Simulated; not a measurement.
A plane-wave DFT run (scalar-relativistic PAW potentials unless the input names others): input and command.

```yaml
crystal:
  lattice:
    - [2.0056614335, 1.1579691685, 6.5458783057]
    - [-2.0056614335, 1.1579691685, 6.5458783057]
    - [0.0, -2.3159383371, 6.5458783057]
  atoms:
    - { symbol: Al, position: [0.9895743542, 0.9895743542, 0.9895743542] }
    - { symbol: Ga, position: [0.5002200497, 0.5002200497, 0.5002200497] }
    - { symbol: As, position: [0.1271313809, 0.1271313809, 0.1271313809] }
    - { symbol: As, position: [0.6265647672, 0.6265647672, 0.6265647672] }
basis:
  ecutwfc: 420
kpoints:
  mp_grid: { grid: [12, 12, 12], kspacing: 0.3 }
hamiltonian:
  xc: lda
scf:
  occupations: { method: gaussian, width: 0.05 }
  max_iter: 80
output:
  forces: true
  eigenvalues: true
  stress: true
```

```bash
dft run input.yaml --threads 2 --pin off --max-ram 5120MiB --backend cpu --events-out ev --progress --plain --runs-dir out
```

Problem. What is wrong with this input?

Solution. The program refuses it, because of a mesh typed together with a spacing (kpoints.mp_grid.kspacing: not typed → 0.3). Without that key it is accepted.

Abridged log:
```
Error: invalid value for `kpoints.mp_grid.kspacing`: mutually exclusive with `grid` — set one or the other
```